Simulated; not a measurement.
# NbAs2 (C2/m): further runs, part 2 of 2

The steps go on from the part before.

## 5. Projected density of states, PBEsol+U

File input.yaml:

```yaml
crystal:
  lattice:
    - [4.684, -1.698, 0.0]
    - [4.684, 1.698, 0.0]
    - [-3.8309299028, 0.0, 6.79325968]
  atoms:
    - { symbol: Nb, position: [0.8426, 0.8426, 0.8035] }
    - { symbol: Nb, position: [0.1574, 0.1574, 0.1965] }
    - { symbol: As, position: [0.14, 0.14, 0.528] }
    - { symbol: As, position: [0.86, 0.86, 0.472] }
    - { symbol: As, position: [0.5941, 0.5941, 0.8916] }
    - { symbol: As, position: [0.4059, 0.4059, 0.1084] }
hamiltonian:
  xc: pbesol
  pseudopotentials: { kind: paw }
  hubbard: { sites: [{ species: Nb, l: d, u_eff: 3.0 }] }
kpoints:
  mp_grid: { grid: [9, 9, 4] }
scf:
  occupations: { method: fermi_dirac, width: 0.05 }
  n_extra_bands: 15
output:
  forces: true
  stress: true
  eigenvalues: true
  dos: { projected: true, de: 0.05, nscf_kmesh: { grid: [14, 14, 6] } }
```

Potentials or basis: built-in PAW.

Run with:

```console
dft run input.yaml --threads 2 --pin off --max-ram 5632MiB --backend cpu --events-out ev --progress --plain --runs-dir out
```

Standard output:

```text
Warning: RAYON_NUM_THREADS=2 ignored (pool sized by the plan → 2); use --threads N
Nb: projections on atomic orbitals take those of the free atom [Ar 3d10] 4s2 4p6 4d4 5s1, of charge +0.00 (hamiltonian.pseudopotentials.projection_atoms); the dataset's partial waves leave at most 4.9e-6 of an orbital's norm unspanned inside its sphere
As: projections on atomic orbitals take those of the free atom [Ar] 3d10 4s2 4p3, of charge +0.00 (hamiltonian.pseudopotentials.projection_atoms); the dataset's partial waves leave at most 1.7e-6 of an orbital's norm unspanned inside its sphere
scf.n_extra_bands = 15 over 43 filled bands (N_el = 86.0): the run solves 58 bands
Engine: dft, x86_64-unknown-linux-gnu
Pseudopotentials: kind: paw
Pseudopotential: Nb, paw, valence charge 13, recommended cutoff 420 eV (normal), Nb.paw
Pseudopotential: As, paw, valence charge 15, recommended cutoff 420 eV (normal), As.paw
Functional definition: PBEsol
  exchange = pbesol_x
  correlation = pbesol_c
Crystal: 6 atoms, lattice volume = 108.059 Å³
Basis set: ecut = 420 eV, 2131 PW (Γ), exchange–correlation on 72×72×108 points (8 copies of the dense FFT grid, shifted against one another)
Bands: 58, of which v1, the nominal top of the filled ones, is band 43 counted from 1 (42 counted from 0)
Symmetry: 4 space group operations
Space group: C2/m (ITA 12), of the structure as read, at distance tolerance 4.8e-5 Å
k-points: 95 of 324
Non-local potential: Nb, projectors of the file, l = 0: 3, l = 1: 2, l = 2: 2, l = 3: 1
Non-local potential: As, projectors of the file, l = 0: 2, l = 1: 2, l = 2: 3, l = 3: 1
PAW form: soft (Blöchl's): semilocal exchange-correlation on the pseudo side does not see the compensation charge
PAW frozen core: Nb, regenerated for the run's functional, and the local potential with it (the file was generated under x = pbe(κ = 0.804, μ = 0.2195149727645171), c = pbe(β = 0.06672455060314922))
PAW frozen core: As, regenerated for the run's functional, and the local potential with it (the file was generated under x = pbe(κ = 0.804, μ = 0.2195149727645171), c = pbe(β = 0.06672455060314922))
PAW one-centre angular grid: Nb, 590 points (default); XC on 64 Gauss nodes
PAW one-centre angular grid: As, 590 points (default); XC on 64 Gauss nodes
Initial density: superposition of atomic densities (chi_scale 0.1, normalization cell, long waves of neutral atoms under a Hubbard term (reshape's long-wave potential 0.07 eV rms, cloud 2.83 Å wide))
Initial wavefunctions: pseudopotential atomic-orbital guess
Functional: x = pbesol(κ = 0.804, μ = 0.12345679012345678), c = pbesol(β = 0.046)
SCF iter   1: F=—  HF=-28240.186276 eV  |F-HF|=—  |Δ(HF+E_count)|=         —  Δρ=4.66e-2  dr2=4.09e0  ethr=3.10e-3  ⟨swp⟩=5.9  Hψ=21057  notcnv=0  defer=22
preconditioner: auto → Kerker (q_TF=auto, 2.626 Å⁻¹)  [metal: Δε(μ)=0.050 eV  Ē_g=9.476 eV  σ=0.050 eV  W_gap=0.23  n_scr=30 (ndim 8)  ℏωp=19.6 eV  f_vac=0.000  D(μ)=0.48/eV (n_scr^D=0)]
SCF iter   2: F=—  HF=-28239.686207 eV  |F-HF|=—  |Δ(HF+E_count)|=   5.00e-1  Δρ=2.97e-2  dr2=2.04e0  ethr=3.10e-3  ⟨swp⟩=2.0  Hψ=7201  notcnv=0  defer=567
SCF iter   3: F=—  HF=-28239.218631 eV  |F-HF|=—  |Δ(HF+E_count)|=   4.68e-1  Δρ=5.08e-3  dr2=8.71e-2  ethr=2.37e-3  ⟨swp⟩=2.0  Hψ=6871  notcnv=0  defer=567
SCF iter   4: F=—  HF=-28239.209685 eV  |F-HF|=—  |Δ(HF+E_count)|=   8.95e-3  Δρ=3.35e-3  dr2=1.63e-2  ethr=1.01e-4  ⟨swp⟩=2.2  Hψ=11040  notcnv=0  defer=567
SCF iter   5: F=—  HF=-28239.208665 eV  |F-HF|=—  |Δ(HF+E_count)|=   1.02e-3  Δρ=1.39e-3  dr2=4.87e-3  ethr=1.89e-5  ⟨swp⟩=2.0  Hψ=8895  notcnv=0  defer=567
SCF iter   6: F=—  HF=-28239.207640 eV  |F-HF|=—  |Δ(HF+E_count)|=   1.02e-3  Δρ=5.94e-4  dr2=1.09e-3  ethr=5.66e-6  ⟨swp⟩=2.0  Hψ=7473  notcnv=0  defer=567
SCF iter   7: F=—  HF=-28239.207484 eV  |F-HF|=—  |Δ(HF+E_count)|=   1.57e-4  Δρ=1.38e-4  dr2=4.28e-5  ethr=1.27e-6  ⟨swp⟩=2.0  Hψ=5899  notcnv=0  defer=563
SCF iter   8: F=—  HF=-28239.207577 eV  |F-HF|=—  |Δ(HF+E_count)|=   9.37e-5  Δρ=4.87e-5  dr2=4.64e-6  ethr=4.97e-8  ⟨swp⟩=2.0  Hψ=8005  notcnv=0  defer=563
SCF iter   9: F=—  HF=-28239.207575 eV  |F-HF|=—  |Δ(HF+E_count)|=   2.49e-6  Δρ=2.53e-5  dr2=1.02e-6  ethr=5.40e-9  ⟨swp⟩=2.0  Hψ=7894  notcnv=0  defer=563
SCF iter  10: F=—  HF=-28239.207575 eV  |F-HF|=—  |Δ(HF+E_count)|=   3.23e-7  Δρ=9.90e-6  dr2=1.65e-7  ethr=1.18e-9  ⟨swp⟩=2.0  Hψ=7789  notcnv=0  defer=563
SCF iter  11: F=-28239.207575 eV  HF=-28239.207575 eV  |F-HF|=4.10e-9  |Δ(HF+E_count)|=   2.00e-8  Δρ=2.56e-6  dr2=1.29e-8  ethr=1.16e-10  ⟨swp⟩=10.4  Hψ=22630  notcnv=0
SCF 1 converged in 11 iterations: F = -28239.207575 eV  dr2 = 1.29e-8
NSCF: frozen V_eff on 324 k-points
SCF converged after 11 iterations
Free energy (F): -28239.207575 eV
Harris-Foulkes:  -28239.207575 eV  (|F-HF|=4.10e-9)
Internal energy: -28239.203157 eV  (E = F + TS)
E sigma→0 (E₀):  -28239.205366 eV
Entropy (-TS):   -0.004417 eV (-0.736 meV/atom)
Fermi energy:    14.606277 eV
--- Per-component energies (eV) ---
  E_band       = -906.770800
  E_kinetic    = 1204.832765
  E_local      = -7369.381052  (includes V_loc(G=0)·N_el)
  E_nonlocal   = -2430.157018
  E_hartree    = 3863.766685
  E_xc         = -666.706054
  E_vxc        = -746.102552  (∫ρ·V_xc dr)
  E_hubbard    = 7.308242  (on-site DFT+U / exact-exchange correction)
  E_vhub       = 1.707860  (the Hubbard potential's part of the band-sum identity)
  E_paw        = -13208.777746  (= ΣΔE_a)
  E_vpaw       = 704.792261  (= ΣTr[D̂ρ^β])
  E_aug_tail   = 0.000045  (compensation charges beyond the density's cutoff)
  E_ewald      = -9644.332157
  E_core_change = 4.243133  (= ΣΔE_core)
  E_smearing   = -0.004417  (= −TS)
  E_closure    = -0.000000  (closes the sum)
  Σ components = -28239.207575   (vs F -28239.207575, Δ=0.00e0)
--- Forces (eV/Å), atoms counted from 1 ---
  atom   1  Nb     0.00675513    -0.00000000     0.12333753
  atom   2  Nb    -0.00675513     0.00000000    -0.12333753
  atom   3  As     0.15147136    -0.00000000     0.07369042
  atom   4  As    -0.15147136     0.00000000    -0.07369042
  atom   5  As     0.01074124    -0.00000000     0.06588958
  atom   6  As    -0.01074124     0.00000000    -0.06588958
  max |Σ_I F_I| component: 1.39e-17 eV/Å
--- Stress (GPa, compression-positive) ---
       -1.114593      -0.000000      -0.504708
       -0.000000      -1.909262      -0.000000
       -0.504708      -0.000000      -1.637211
  P = ⅓ Tr σ = -1.5537 GPa (-15.537 kbar)
--- Band table (eV; the first three rows and the last of 95) ---
  k-point 0: bands = ["-40.5128", "-40.4838", "-21.0811", "-21.0212", "-21.0154", "-20.9987", "-20.9711", "-20.9383", "-20.9264", "-20.9261", "-20.9195", "-20.8946", "-20.7300", "-20.7177", "-20.7142", "-20.7127", "-20.6972", "-20.6882", "-20.6881", "-20.6868", "-20.6808", "-20.6664", "-16.7662", "-16.6751", "-16.6396", "-16.5536", "-16.5251", "-16.4370", "0.7356", "2.6865", "4.4498", "6.0027", "8.6029", "9.4447", "9.9551", "11.9007", "12.6281", "12.6826", "12.7891", "12.8720", "13.4180", "13.6829", "14.3368", "15.4447", "15.8176", "16.4787", "17.3140", "17.5228", "18.1002", "18.2409", "19.1697", "19.6571", "19.6999", "19.7051", "20.5016", "21.2581", "21.8513", "22.0552"]
  k-point 1: bands = ["-40.5125", "-40.4841", "-21.0811", "-21.0212", "-21.0154", "-20.9988", "-20.9711", "-20.9383", "-20.9265", "-20.9261", "-20.9195", "-20.8946", "-20.7300", "-20.7177", "-20.7142", "-20.7127", "-20.6972", "-20.6882", "-20.6881", "-20.6868", "-20.6808", "-20.6664", "-16.7565", "-16.6798", "-16.6390", "-16.5550", "-16.5238", "-16.4430", "0.8947", "2.3061", "4.6379", "6.0119", "8.7690", "9.7383", "9.9130", "11.8936", "12.0485", "12.5054", "12.8116", "13.0213", "13.6846", "13.7210", "13.8943", "15.4943", "16.1247", "16.1976", "17.2375", "17.3039", "18.0695", "18.2932", "19.2658", "19.4337", "19.9621", "20.0016", "20.6204", "21.2016", "22.0625", "22.9389"]
  k-point 2: bands = ["-40.5123", "-40.4845", "-21.0811", "-21.0212", "-21.0154", "-20.9988", "-20.9711", "-20.9383", "-20.9265", "-20.9261", "-20.9195", "-20.8946", "-20.7299", "-20.7177", "-20.7142", "-20.7127", "-20.6972", "-20.6882", "-20.6881", "-20.6867", "-20.6807", "-20.6665", "-16.7449", "-16.6863", "-16.6382", "-16.5562", "-16.5226", "-16.4492", "1.1559", "1.8709", "4.7735", "6.0168", "9.0975", "9.6431", "10.2987", "11.1444", "12.4793", "12.5017", "12.5563", "12.8821", "13.2929", "13.9310", "14.3817", "14.6250", "16.6719", "16.7379", "16.7859", "17.1618", "17.7234", "18.2578", "19.2164", "19.3573", "20.0347", "20.3189", "20.8983", "21.4670", "22.8336", "22.9150"]
  k-point 94: bands = ["-40.5103", "-40.4827", "-21.0888", "-21.0550", "-20.9901", "-20.9797", "-20.9604", "-20.9523", "-20.9308", "-20.9230", "-20.9086", "-20.9023", "-20.7273", "-20.7180", "-20.7167", "-20.7112", "-20.6971", "-20.6906", "-20.6893", "-20.6879", "-20.6764", "-20.6657", "-16.7564", "-16.6949", "-16.6326", "-16.5834", "-16.5492", "-16.4352", "2.4542", "2.5797", "3.7062", "3.9096", "9.0488", "9.2047", "11.7859", "12.1090", "12.5655", "12.5777", "12.9067", "13.4250", "13.6807", "14.0423", "14.4713", "14.4753", "15.9686", "16.3850", "16.6171", "17.3384", "17.6047", "17.6375", "18.0704", "18.6565", "19.4580", "19.5095", "21.2883", "21.4282", "23.2251", "23.5249"]
Occupation matrices written to <dir>
```

Wall time 22 s (2 threads of AMD EPYC 9R45 (Zen 5), shared host); peak memory 2 GiB.

What came out:

```
Free energy                          : -28239.2076 eV
Pressure                             : -1.6 GPa
Largest force                        : 0.168 eV/Å
Band gap on the k mesh               : none (metal or under the smearing width)
Density of states at the Fermi level : 0.22 states/eV per cell
```

Forces in eV/Å, atoms in the order of the input:
```
Nb   0.007  0.000  0.123
Nb  -0.007  0.000 -0.123
As   0.151  0.000  0.074
As  -0.151  0.000 -0.074
As   0.011  0.000  0.066
As  -0.011  0.000 -0.066
```

Stress tensor (GPa, compression positive):
```
-1.11  0.00 -0.50
 0.00 -1.91  0.00
-0.50  0.00 -1.64
```

Levels at points of the mesh, in eV from the Fermi level:
```
            k point  band 40  band 41  band 42  band 43  band 44  band 45  band 46  band 47
 (0.00, 0.00, 0.00)    -1.73    -1.19    -0.92    -0.27     0.84     1.21     1.87     2.71
(0.00, 0.00, -0.50)    -1.72    -1.31    -0.68    -0.22     0.02     2.07     2.13     2.18
```

States per cell in windows of 1 eV (zero at the Fermi level; states under -8 eV left out):
| from (eV) | total | As 4p | Nb 4d | As 4s | Nb 5s | Nb 4p | Nb 4s |
| --- | --- | --- | --- | --- | --- | --- | --- |
| -8.0 | 0.00 | 0.00 | 0.00 | 0.00 | 0.00 | 0.00 | 0.00 |
| -7.0 | 0.04 | 0.03 | 0.01 | 0.00 | 0.01 | 0.00 | 0.00 |
| -6.0 | 2.71 | 1.90 | 0.54 | 0.08 | 0.14 | 0.02 | 0.02 |
| -5.0 | 2.78 | 1.90 | 0.58 | 0.16 | 0.10 | 0.02 | 0.02 |
| -4.0 | 3.15 | 1.94 | 0.86 | 0.18 | 0.11 | 0.02 | 0.01 |
| -3.0 | 5.02 | 2.77 | 1.91 | 0.15 | 0.09 | 0.03 | 0.01 |
| -2.0 | 5.91 | 2.93 | 2.71 | 0.09 | 0.05 | 0.03 | 0.00 |
| -1.0 | 2.38 | 1.09 | 1.19 | 0.03 | 0.01 | 0.01 | 0.00 |
| 0.0 | 1.89 | 0.45 | 1.27 | 0.10 | 0.01 | 0.00 | 0.00 |
| 1.0 | 3.88 | 1.06 | 2.29 | 0.33 | 0.04 | 0.01 | 0.00 |
| 2.0 | 4.39 | 1.15 | 2.61 | 0.39 | 0.05 | 0.00 | 0.00 |
| 3.0 | 4.01 | 1.59 | 1.94 | 0.20 | 0.06 | 0.00 | 0.00 |
| 4.0 | 4.15 | 2.18 | 1.48 | 0.08 | 0.06 | 0.00 | 0.00 |
| 5.0 | 3.76 | 1.97 | 1.07 | 0.07 | 0.18 | 0.00 | 0.01 |
| 6.0 | 1.97 | 0.34 | 0.14 | 0.06 | 0.53 | 0.00 | 0.03 |
| 7.0 | 2.60 | 0.39 | 0.12 | 0.08 | 0.51 | 0.00 | 0.02 |

Eigenvalues of the final occupation matrices:
| site | spin | trace | eigenvalues |
| --- | --- | --- | --- |
| site 1 | 1 | 2.15 | 0.39 0.40 0.41 0.45 0.50 |
| site 2 | 1 | 2.15 | 0.39 0.40 0.41 0.45 0.50 |

Caveat: U without spin polarisation on a metal has little footing; the PAW data sets come from PBE, with cores solved anew for the run's functional, which leaves a small shift of forces and pressure; the U is typed as a test and isn't derived for this compound; the density of states is complete only up to the lowest level of the last band computed.

## 6. Projected density of states, PBEsol+U

input.yaml, as its differences from that of step 5:

```diff
@@ -15,3 +15,3 @@
   pseudopotentials: { kind: paw }
-  hubbard: { sites: [{ species: Nb, l: d, u_eff: 3.0 }] }
+  hubbard: { sites: [{ species: Nb, l: d, u_eff: 4.0 }] }
 kpoints:
```

Potentials or basis: built-in PAW.

Run with:

```console
dft run input.yaml --threads 2 --pin off --max-ram 5632MiB --backend cpu --events-out ev --progress --plain --runs-dir out
```

It took 21 s on 2 threads of AMD EPYC 9R45 (Zen 5), shared host; peak memory 1.9 GiB.

The run converged. Its results:

```
Free energy                          : -28236.7747 eV
Pressure                             : -1.2 GPa
Largest force                        : 0.167 eV/Å
Band gap on the k mesh               : none (metal or under the smearing width)
Density of states at the Fermi level : 0.21 states/eV per cell
```

Forces on the atoms (eV/Å):
```
Nb   0.003  0.000  0.130
Nb  -0.003  0.000 -0.130
As   0.140  0.000  0.091
As  -0.140  0.000 -0.091
As   0.027  0.000  0.060
As  -0.027  0.000 -0.060
```

Stress tensor (GPa, compression positive):
```
-0.79  0.00 -0.71
 0.00 -1.51  0.00
-0.71  0.00 -1.39
```

Levels at points of the mesh, in eV from the Fermi level:
```
            k point  band 40  band 41  band 42  band 43  band 44  band 45  band 46  band 47
 (0.00, 0.00, 0.00)    -1.72    -1.22    -0.95    -0.30     0.87     1.23     1.85     2.66
(0.00, 0.00, -0.50)    -1.72    -1.31    -0.70    -0.23     0.00     2.07     2.13     2.19
```

States per cell in windows of 1 eV (zero at the Fermi level; states under -8 eV left out):
| from (eV) | total | As 4p | Nb 4d | As 4s | Nb 5s | Nb 4p | Nb 4s |
| --- | --- | --- | --- | --- | --- | --- | --- |
| -8.0 | 0.00 | 0.00 | 0.00 | 0.00 | 0.00 | 0.00 | 0.00 |
| -7.0 | 0.06 | 0.04 | 0.01 | 0.00 | 0.01 | 0.00 | 0.00 |
| -6.0 | 2.77 | 1.94 | 0.54 | 0.08 | 0.14 | 0.02 | 0.03 |
| -5.0 | 2.77 | 1.89 | 0.57 | 0.16 | 0.10 | 0.02 | 0.02 |
| -4.0 | 3.17 | 1.96 | 0.86 | 0.18 | 0.11 | 0.02 | 0.01 |
| -3.0 | 5.10 | 2.81 | 1.94 | 0.15 | 0.09 | 0.03 | 0.01 |
| -2.0 | 5.86 | 2.90 | 2.69 | 0.09 | 0.05 | 0.03 | 0.00 |
| -1.0 | 2.27 | 1.04 | 1.14 | 0.03 | 0.01 | 0.01 | 0.00 |
| 0.0 | 1.91 | 0.48 | 1.25 | 0.11 | 0.01 | 0.00 | 0.00 |
| 1.0 | 3.92 | 1.05 | 2.34 | 0.33 | 0.04 | 0.01 | 0.00 |
| 2.0 | 4.45 | 1.16 | 2.66 | 0.39 | 0.05 | 0.00 | 0.00 |
| 3.0 | 3.96 | 1.58 | 1.90 | 0.20 | 0.06 | 0.00 | 0.00 |
| 4.0 | 4.16 | 2.17 | 1.49 | 0.08 | 0.06 | 0.00 | 0.00 |
| 5.0 | 3.73 | 1.93 | 1.05 | 0.07 | 0.20 | 0.00 | 0.01 |
| 6.0 | 2.04 | 0.36 | 0.14 | 0.06 | 0.54 | 0.00 | 0.03 |
| 7.0 | 2.60 | 0.38 | 0.11 | 0.08 | 0.50 | 0.00 | 0.02 |

Eigenvalues of the final occupation matrices:
```tsv
site	spin	trace	eigenvalues
site 1	1	2.14	0.38 0.40 0.41 0.45 0.50
site 2	1	2.14	0.38 0.40 0.41 0.45 0.50
```

Caveat: U without spin polarisation on a metal has little footing; the PAW data sets come from PBE, with cores solved anew for the run's functional, which leaves a small shift of forces and pressure; the U is typed as a test and isn't derived for this compound; the density of states is complete only up to the lowest level of the last band computed.

## 7. The runs side by side

| level | U | hubbard projectors | double counting | gap on the mesh (eV) | pressure (GPa) | largest force (eV/Å) |
| --- | --- | --- | --- | --- | --- | --- |
| PBEsol | - | - | - | none | -2.4 | 0.19 |
| PBEsol+U | Nb d U = 1 eV | ortho-atomic (the default) | fll (the default) | none | -2.1 | 0.18 |
| PBEsol+U | Nb d U = 2 eV | ortho-atomic (the default) | fll (the default) | none | -1.8 | 0.17 |
| PBEsol+U | Nb d U = 3 eV | ortho-atomic (the default) | fll (the default) | none | -1.6 | 0.17 |
| PBEsol+U | Nb d U = 4 eV | ortho-atomic (the default) | fll (the default) | none | -1.2 | 0.17 |

Alike in all rows: task projected density of states; potentials or basis built-in PAW; no spin polarisation; cell as given; k mesh 9 × 9 × 4; cutoff (eV) 420; smearing fermi-dirac 0.05 eV.

Every run on the cell as given and a fine mesh finds a metal. The pressure there spans -2.4 GPa (PBEsol) to -1.2 GPa (PBEsol+U); a positive pressure means that this level wants a larger cell, a negative one a smaller.

Caveats: the PAW data sets come from PBE, with cores solved anew for the run's functional, which leaves a small shift of forces and pressure; the density of states is complete only up to the lowest level of the last band computed; U without spin polarisation on a metal has little footing (some runs); the U is typed as a test and isn't derived for this compound (some runs).

Total energies depend on the potentials used, so only differences within one code and one set of settings carry meaning.
